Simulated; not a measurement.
Convergence of Ti$_{2}$O with the k-point mesh

Level of theory: DFT PBE, scalar-relativistic, plane waves, PAW.

```
Ti O
1.0
     2.91940    0.00000    0.00000
    -1.45970    2.52827    0.00000
     0.00000    0.00000    4.71300
Ti O
2 1
Cartesian
  1.4597 0.8428 1.3137
  0.0000 1.6855 3.3993
  0.0000 0.0000 0.0000
```

```
plane-wave cutoff : 420 eV
occupation rule   : Gaussian smearing, 0.1 eV
spin treatment    : unpolarised
```

The atoms are held and the k-point mesh is swept. Energies are extrapolated to zero smearing and count from the reference run, 30×30×16. The cell isn't necessarily relaxed at this level. The meshes are Γ-centred. Pressure is positive in compression.

Times are rough; the reference took 84 s on 1 thread of Intel(R) Xeon(R) Processor @ 2.50GHz (Skylake/Cascade Lake), on a shared host, peak memory 0.98 GiB.

One run gave ΔE = 31.7 meV/atom and P = 13.09 GPa. Which k-point mesh did it use, of 1×1×1, 3×3×2, 6×6×2, 6×6×4, 12×12×6, 12×12×8, 18×18×8, 18×18×10, 24×24×12, 24×24×14?

3×3×2. All runs:

```csv
mesh,ΔE (meV/atom),P (GPa),largest change of a force component (eV/Å),irreducible points,wall time (s)
1×1×1,2010,74.50,0.229,1,1.1
3×3×2,31.7,13.09,0.138,6,1.4
6×6×2,-7.63,11.52,0.010,14,1.5
6×6×4,3.63,11.96,0.075,24,1.6
12×12×6,0.05,11.87,0.010,100,7.7
12×12×8,-0.22,11.90,0.002,131,8.4
18×18×8,-0.02,11.90,0.001,266,21
18×18×10,0.05,11.89,0.003,330,29
24×24×12,-0.01,11.90,0.000,667,44
24×24×14,0.03,11.90,0.000,776,50
30×30×16,0.00,11.89,0.000,1344,84
```